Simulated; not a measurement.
Li2O2 (P6_3/mmc) from a database of computed structures, relaxed with r2SCAN. Space group P6_3/mmc (No. 194), hexagonal; a = 3.112 Å, c = 7.595 Å in the conventional setting, 7.96 Å³ an atom. Around Li lie 6 O at 2.12 Å; around Li lie 6 O at 1.95 Å; around O lie 1 O at 1.53 Å and 6 Li at 1.95–2.12 Å.

4 runs of the program on this cell differ in the functional (and in the settings that go with it). Levels are in eV from each run's valence top; v1 is the last filled band, c1 the first empty one.

Run A, mean stress +3.9 GPa (compression positive):

| point | v4 | v3 | v2 | v1 | c1 | c2 |
| --- | --- | --- | --- | --- | --- | --- |
| Γ | -0.27 | -0.27 | -0.01 | -0.01 | 2.23 | 4.52 |
| M | -2.28 | -2.19 | -0.99 | -0.15 | 3.10 | 4.10 |
| K | -1.93 | -1.93 | -1.61 | -1.04 | 3.69 | 3.69 |
| A | -0.13 | -0.13 | -0.13 | -0.13 | 3.40 | 3.40 |
| L | -1.99 | -1.99 | -0.55 | -0.55 | 3.40 | 3.40 |
| H | -1.60 | -1.60 | -1.33 | -1.33 | 3.47 | 3.47 |

Run B, mean stress -1.1 GPa (compression positive):

| point | v4 | v3 | v2 | v1 | c1 | c2 |
| --- | --- | --- | --- | --- | --- | --- |
| Γ | -0.29 | -0.29 | -0.01 | -0.01 | 4.44 | 7.16 |
| M | -2.40 | -2.26 | -1.05 | -0.17 | 5.40 | 6.65 |
| K | -1.98 | -1.98 | -1.73 | -1.11 | 6.11 | 6.11 |
| A | -0.15 | -0.15 | -0.15 | -0.15 | 5.78 | 5.78 |
| L | -2.06 | -2.06 | -0.59 | -0.59 | 5.79 | 5.79 |
| H | -1.63 | -1.63 | -1.42 | -1.42 | 5.88 | 5.88 |

Run C, mean stress -1.1 GPa (compression positive):

| point | v4 | v3 | v2 | v1 | c1 | c2 |
| --- | --- | --- | --- | --- | --- | --- |
| Γ | -0.29 | -0.29 | -0.01 | -0.01 | 5.21 | 7.97 |
| M | -2.42 | -2.28 | -1.06 | -0.17 | 6.19 | 7.45 |
| K | -2.00 | -2.00 | -1.75 | -1.12 | 6.90 | 6.90 |
| A | -0.15 | -0.15 | -0.15 | -0.15 | 6.57 | 6.57 |
| L | -2.07 | -2.07 | -0.59 | -0.59 | 6.58 | 6.58 |
| H | -1.64 | -1.64 | -1.43 | -1.43 | 6.67 | 6.67 |

Run D, mean stress 0.0 GPa (compression positive):

| point | v4 | v3 | v2 | v1 | c1 | c2 |
| --- | --- | --- | --- | --- | --- | --- |
| Γ | -0.28 | -0.28 | -0.01 | -0.01 | 2.83 | 5.26 |
| M | -2.29 | -2.17 | -1.00 | -0.16 | 3.73 | 4.80 |
| K | -1.91 | -1.91 | -1.64 | -1.05 | 4.35 | 4.35 |
| A | -0.14 | -0.14 | -0.14 | -0.14 | 4.07 | 4.07 |
| L | -1.98 | -1.98 | -0.56 | -0.56 | 4.07 | 4.07 |
| H | -1.59 | -1.59 | -1.34 | -1.34 | 4.14 | 4.14 |

Q: Match the runs to PBE, r2SCAN, HSE06, PBE0.

A: A is PBE, B is HSE06, C is PBE0, D is r2SCAN. In order of the gap: PBE 2.23, r2SCAN 2.83, HSE06 4.44, PBE0 5.21 eV. The stress vanishes for r2SCAN, which relaxed the cell.

No spin polarisation and no zero-point or thermal motion.

The stress of a hybrid is loosely converged in these runs.

The meshes of the hybrids are coarse, so their gaps aren't converged to the digits shown.

Wall-clock times with 8 atoms in the input: PBE band structure, 1.6 s; r2SCAN single point, 2.2 s; PBE relaxation, 9.5 s; r2SCAN relaxation, 12 s; PBE0 single point, 18 s; HSE06 single point, 18 s. They ran on 4 threads of Intel Xeon Platinum 8488C (Sapphire Rapids). Launch command: `dft run input.yaml --threads 4 --pin off --max-ram 6451MiB --backend cpu --events-out ev --progress --plain --runs-dir out`. Each time covers all that its run computed. The hosts were shared with other jobs. The program was a development build.
